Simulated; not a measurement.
## TaS2 under changes of volume

One of the cells (20.191 Å³/atom); the others are scaled copies at fixed shape and fractional positions:

```xyz
6
Lattice="3.3385 0.0000 0.0000 -1.6693 2.8912 0.0000 0.0000 0.0000 12.5511" Properties=species:S:1:pos:R:3 pbc="T T T"
Ta    0.0000    0.0000    9.4133
Ta    0.0000    0.0000    3.1378
S     0.0000    1.9275    4.6874
S     1.6693    0.9637   10.9630
S     1.6693    0.9637    7.8637
S     0.0000    1.9275    1.5881
```

The cell is a database's computed one.

```yaml
Program: an electronic-structure code
Functional: rPW86-PBE
Dispersion: rVV10
Potentials_or_basis: built-in PAW
Cutoff: "420 eV (not typed: the program's choice for these potentials)"
k_mesh: 9 × 9 × 3
Occupations: fermi-dirac, width 0.05 eV
Spin: no spin polarisation
```

```csv
volume (Å³/atom),energy over the lowest point (meV/atom),pressure (GPa),largest force (eV/Å)
18.980,?,?,?
19.384,37.50,9.5,1.329
19.788,17.68,6.3,0.978
20.191,5.42,3.5,0.651
20.595,0.00,0.9,0.348
20.999,0.75,-1.4,0.066
21.403,7.07,-3.5,0.196
```

Question: What does the run at 18.980 Å³/atom give?

Answer: Energy over the lowest point 65.72 meV/atom; pressure 13.0 GPa; largest force 1.708 eV/Å.

Worked out: A Birch-Murnaghan fit of order 3 (a polynomial in V^(-2/3)) to the other rows has its minimum at 20.74 Å³/atom with B0 = V·E''(V) = 121 GPa and B' = 4.2 at fixed shape and positions, which overstates the stiffness. It gives 65.74 meV/atom at 18.980 Å³/atom, against the run's 65.72, and -dE/dV = 13.0 GPa, against 13.0.

Energies are extrapolated to zero smearing.

Caveats: the PAW data sets come from PBE, with cores solved anew for the run's functional, which leaves a small shift of forces and pressure; forces of over 1 eV/Å show positions far from the minimum, so gaps and moduli don't describe the material at rest (some runs).

Run times: 7 timed runs behind this (inputs of 6 atoms) took 3.6 to 4.9 s of wall time each (median 4.4 s), on 2 threads of Arm Neoverse V1. Launch command: `dft run input.yaml --threads 2 --pin off --max-ram 5120MiB --backend cpu --events-out ev --progress --plain --runs-dir out`. The hosts were shared, so the times are rough. The program was a development build.
